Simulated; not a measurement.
**In₂Se₃: a faulty run and its cure**

Someone meant to compute In₂Se₃ with PBE, plane waves and PAW and wrote this input.

```yaml
crystal:
  lattice:
    - [3.9754087609, 0.0, 0.0]
    - [1.986098734, 3.4440312671, 0.0]
    - [0.0164400351, 0.028333768, 9.864078364]
  atoms:
    - { symbol: In, position: [0.33315194, 0.33416877, 0.8103707] }
    - { symbol: In, position: [0.66684806, 0.66583123, 0.1896293] }
    - { symbol: Se, position: [0.0, 0.0, 0.0] }
    - { symbol: Se, position: [0.3334388, 0.33118431, 0.32365472] }
    - { symbol: Se, position: [0.6665612, 0.66881569, 0.67634528] }
basis:
  ecutwfc: 420
kpoints:
  mp_grid: { grid: [10, 10, 4] }
hamiltonian:
  xc: pbe
scf:
  occupations: { method: fermi_dirac, width: 0.3 }
output:
  forces: true
  stress: true
  eigenvalues: true
```

Command:

```bash
dft run input.yaml --threads 1 --pin off --max-ram 2560MiB --backend cpu --events-out ev --progress --plain --runs-dir out
```

From the log (HF is the Harris–Foulkes energy, dr2 the density residual in eV):

```text
band count auto-derived: 49 (N_el = 74.0; filled up to band 37; 45 by the electrons, moments and atoms)
Pseudopotential: In, paw, valence charge 13, recommended cutoff 420 eV (normal)
Pseudopotential: Se, paw, valence charge 16, recommended cutoff 420 eV (normal)
Crystal: 5 atoms, lattice volume = 135.053 Å³
Basis set: ecut = 420 eV, 2667 PW (Γ), exchange–correlation on 54×54×144 points (8 copies of the dense FFT grid, shifted against one another)
Bands: 49, of which v1, the nominal top of the filled ones, is band 37 counted from 1 (36 counted from 0)
Symmetry: 2 space group operations
Space group: P-1 (ITA 2), of the structure as read, at distance tolerance 5.1e-5 Å
k-points: 204 of 400
Initial density: superposition of atomic densities, corrected by the library's trained network
SCF iter   1: HF=-27605.442965 eV  Δρ=2.34e-3  dr2=1.37e-2
SCF iter   2: HF=-27605.440317 eV  Δρ=2.11e-3  dr2=8.92e-3
SCF iter   3: HF=-27605.437207 eV  Δρ=2.14e-4  dr2=1.81e-4
SCF iter   4: HF=-27605.437187 eV  Δρ=1.13e-4  dr2=4.09e-5
SCF iter   5: HF=-27605.437188 eV  Δρ=2.11e-5  dr2=8.81e-7
SCF iter   6: F=-27605.437188 eV  HF=-27605.437189 eV  Δρ=5.18e-6  dr2=7.33e-8
SCF 1 converged in 6 iterations: F = -27605.437188 eV  dr2 = 7.33e-8
SCF converged after 6 iterations
Free energy (F): -27605.437188 eV
E sigma→0 (E₀):  -27605.263226 eV
Entropy (-TS):   -0.347925 eV (-69.585 meV/atom)
Fermi energy:    7.668775 eV
--- Forces (eV/Å), atoms counted from 1 ---
  atom   1  In     0.00296971     0.00373677     0.29015524
  atom   2  In    -0.00296971    -0.00373677    -0.29015524
  atom   3  Se     0.00000000     0.00000000     0.00000000
  atom   4  Se     0.00136899     0.00196048     0.36967111
  atom   5  Se    -0.00136899    -0.00196048    -0.36967111
--- Stress (GPa, compression-positive) ---
        2.236258       0.005063      -0.005340
        0.005063       2.236614      -0.007121
       -0.005340      -0.007121       1.800773
  P = ⅓ Tr σ = 2.0912 GPa (20.912 kbar)
```

Task: The run converged, but its numbers aren't those of the intended crystal and state. Why?

Result: The fault is a smearing wider than the gap allows. The width is not small against the gap, so it moves electrons across it. The cure is a narrow smearing or fixed occupations.

Fix:

```diff
 scf:
-  occupations: { method: fermi_dirac, width: 0.3 }
+  occupations: { method: gaussian, width: 0.01 }
```

The mended run converges, with a pressure of 1.82 GPa, a largest force of 0.238 eV/Å, a gap on the mesh of 0.25 eV. The faulty run's energy lay 9.14 meV per atom higher.

The mended run took 2.7 min on 1 thread of AMD EPYC (Zen 3) (shared host), peak memory 0.98 GiB.